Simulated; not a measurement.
Input file:

```yaml
crystal:
  lattice:
    - [4.5999301478, 0.0, 0.0]
    - [0.0, 4.5999301478, 0.0]
    - [0.0, 0.0, 6.1101644724]
  atoms:
    - { symbol: Sn, position: [0.5, 0.5, 0.5] }
    - { symbol: Te, position: [0.5, 0.5, 0.0] }
    - { symbol: Pb, position: [0.0, 0.0, 0.0] }
    - { symbol: Se, position: [0.0, 0.0, 0.5] }
basis:
  ecutwfc: 420
kpoints:
  mp_grid: { grid: [10, 10, 8] }
hamiltonian:
  xc: pbesol
scf:
  occupations: { method: gaussian, width: 0.1 }
output:
  forces: true
  stress: true
  eigenvalues: true
```

Run as
```bash
dft run input.yaml --threads 1 --pin off --max-ram 1331MiB --backend cpu --events-out ev --progress --plain --runs-dir out
```

Level of theory: DFT PBEsol, scalar-relativistic, plane waves, PAW.

Part of what the program printed, abridged:

```
Pseudopotentials: kind: paw
Pseudopotential: Sn, paw, valence charge 14, recommended cutoff 420 eV (normal)
Pseudopotential: Te, paw, valence charge 16, recommended cutoff 420 eV (normal)
Pseudopotential: Pb, paw, valence charge 14, recommended cutoff 420 eV (normal)
Pseudopotential: Se, paw, valence charge 16, recommended cutoff 420 eV (normal)
Functional definition: PBEsol
Crystal: 4 atoms, lattice volume = 129.287 Å³
Basis set: ecut = 420 eV, 2541 PW (Γ), exchange–correlation on 64×64×90 points (8 copies of the dense FFT grid, shifted against one another)
Bands: 36, of which v1, the nominal top of the filled ones, is band 30 counted from 1 (29 counted from 0)
Symmetry: 16 space group operations
Space group: P4/mmm (ITA 123), of the structure as read, at distance tolerance 5.1e-5 Å
k-points: 105 of 800
Initial density: superposition of atomic densities (neutral atoms: chi_scale 0, normalization atom), corrected by the library's trained network
Initial wavefunctions: pseudopotential atomic-orbital guess
Functional: x = pbesol(κ = 0.804, μ = 0.12345679), c = pbesol(β = 0.046)
SCF iter   1: F=—  HF=-30031.682236 eV  |F-HF|=—  |Δ(HF+E_count)|=         —  Δρ=2.81e-3  dr2=2.35e-2  ethr=1.77e-3  ⟨swp⟩=7.6  Hψ=16100  notcnv=0
SCF iter   2: F=—  HF=-30031.674476 eV  |F-HF|=—  |Δ(HF+E_count)|=   7.76e-3  Δρ=1.50e-3  dr2=6.83e-3  ethr=3.91e-5  ⟨swp⟩=2.1  Hψ=5859  notcnv=0
SCF iter   3: F=—  HF=-30031.672813 eV  |F-HF|=—  |Δ(HF+E_count)|=   1.66e-3  Δρ=4.86e-4  dr2=1.07e-3  ethr=1.14e-5  ⟨swp⟩=2.5  Hψ=6143  notcnv=0
SCF iter   4: F=—  HF=-30031.672624 eV  |F-HF|=—  |Δ(HF+E_count)|=   1.89e-4  Δρ=2.94e-4  dr2=3.13e-4  ethr=1.78e-6  ⟨swp⟩=2.0  Hψ=5492  notcnv=0
SCF iter   5: F=—  HF=-30031.672571 eV  |F-HF|=—  |Δ(HF+E_count)|=   5.32e-5  Δρ=9.56e-5  dr2=4.16e-5  ethr=5.22e-7  ⟨swp⟩=2.0  Hψ=4453  notcnv=0
SCF iter   6: F=—  HF=-30031.672555 eV  |F-HF|=—  |Δ(HF+E_count)|=   1.57e-5  Δρ=4.80e-5  dr2=7.02e-6  ethr=6.93e-8  ⟨swp⟩=2.0  Hψ=6775  notcnv=0
SCF iter   7: F=—  HF=-30031.672552 eV  |F-HF|=—  |Δ(HF+E_count)|=   3.13e-6  Δρ=2.15e-5  dr2=1.24e-6  ethr=1.17e-8  ⟨swp⟩=2.0  Hψ=6774  notcnv=0
SCF iter   8: F=—  HF=-30031.672552 eV  |F-HF|=—  |Δ(HF+E_count)|=   5.19e-8  Δρ=7.03e-6  dr2=1.07e-7  ethr=2.06e-9  ⟨swp⟩=2.0  Hψ=5727  notcnv=0
SCF iter   9: F=-30031.672552 eV  HF=-30031.672552 eV  |F-HF|=1.14e-9  |Δ(HF+E_count)|=   9.71e-9  Δρ=1.85e-6  dr2=9.00e-9  ethr=1.67e-10  ⟨swp⟩=9.3  Hψ=16342  notcnv=0
SCF 1 converged in 9 iterations: F = -30031.672552 eV  dr2 = 9.00e-9
SCF converged after 9 iterations
Free energy (F): -30031.672552 eV
Harris-Foulkes:  -30031.672552 eV  (|F-HF|=1.14e-9)
Internal energy: -30031.671702 eV  (E = F + TS)
E sigma→0 (E₀):  -30031.672127 eV
Entropy (-TS):   -0.000850 eV (-0.212 meV/atom)
Fermi energy:    8.152667 eV
--- Per-component energies (eV) ---
  E_band       = -843.720497
  E_kinetic    = 769.330841
  E_local      = -5942.716938  (includes V_loc(G=0)·N_el)
  E_nonlocal   = -579.399380
  E_hartree    = 3091.966172
  E_xc         = -824.537199
  E_vxc        = -430.762810  (∫ρ·V_xc dr)
  E_paw        = -20768.156379  (= ΣΔE_a)
  E_vpaw       = -844.100510  (= ΣTr[D̂ρ^β])
  E_aug_tail   = -0.000709  (compensation charges beyond the density's cutoff)
  E_ewald      = -5779.888331
  E_core_change = 1.730222  (= ΣΔE_core)
  E_smearing   = -0.000850  (= −TS)
--- Forces (eV/Å), atoms counted from 1 ---
  atom   1  Sn     0.00000000     0.00000000     0.00000000
  atom   2  Te     0.00000000     0.00000000     0.00000000
  atom   3  Pb     0.00000000     0.00000000     0.00000000
  atom   4  Se     0.00000000     0.00000000     0.00000000
--- Stress (GPa, compression-positive) ---
       -4.541641       0.000000       0.000000
        0.000000      -4.541641       0.000000
        0.000000       0.000000       1.268754
  P = ⅓ Tr σ = -2.6048 GPa (-26.048 kbar)
--- Band table (eV; the first three rows and the last of 105) ---
  k-point 0: bands = ["-39.2778", "-39.2773", "-39.2717", "-39.2717", "-39.2716", "-28.4494", "-28.4363", "-28.4363", "-28.4281", "-28.4229", "-13.5236", "-13.5146", "-13.5042", "-13.4937", "-13.4937", "-8.8933", "-8.8894", "-8.8893", "-8.8391", "-8.8391", "-4.7731", "-3.1666", "0.8884", "2.6412", "3.2018", "4.8781", "4.8781", "5.9056", "6.5229", "6.5229", "11.0352", "11.3200", "11.3200", "12.7161", "12.8834", "12.8834"]
  k-point 1: bands = ["-39.2778", "-39.2773", "-39.2717", "-39.2717", "-39.2716", "-28.4493", "-28.4363", "-28.4363", "-28.4281", "-28.4229", "-13.5236", "-13.5146", "-13.5041", "-13.4937", "-13.4937", "-8.8910", "-8.8894", "-8.8893", "-8.8392", "-8.8392", "-4.7396", "-3.2253", "0.8096", "2.3419", "3.6316", "4.9286", "4.9286", "6.2341", "6.4450", "6.4450", "11.0907", "11.2894", "11.2894", "12.0075", "12.7857", "12.7857"]
  k-point 2: bands = ["-39.2778", "-39.2773", "-39.2717", "-39.2717", "-39.2716", "-28.4492", "-28.4363", "-28.4363", "-28.4281", "-28.4229", "-13.5236", "-13.5146", "-13.5040", "-13.4938", "-13.4938", "-8.8894", "-8.8893", "-8.8853", "-8.8394", "-8.8394", "-4.6460", "-3.3813", "0.7044", "1.8606", "4.5195", "5.0757", "5.0757", "6.2319", "6.2319", "7.0103", "10.6506", "11.2565", "11.2678", "11.2678", "12.5435", "12.5435"]
  k-point 104: bands = ["-39.2778", "-39.2773", "-39.2717", "-39.2717", "-39.2716", "-28.4488", "-28.4364", "-28.4364", "-28.4283", "-28.4220", "-13.5214", "-13.5159", "-13.4997", "-13.4952", "-13.4952", "-8.9375", "-8.8602", "-8.8534", "-8.8445", "-8.8445", "-4.0976", "-2.6265", "-0.2286", "1.0426", "3.9582", "3.9582", "4.3655", "4.3655", "7.3401", "8.0145", "9.5736", "9.6793", "11.7591", "11.7591", "13.1717", "13.1717"]
```

The calculation finished and met its thresholds.

Spin–orbit coupling is left out, which can shift energies with elements as heavy as these.

The PBEsol single point behind this (4 atoms in its input) took 12 s of wall time on one thread (processor not recorded). The program was a development build.
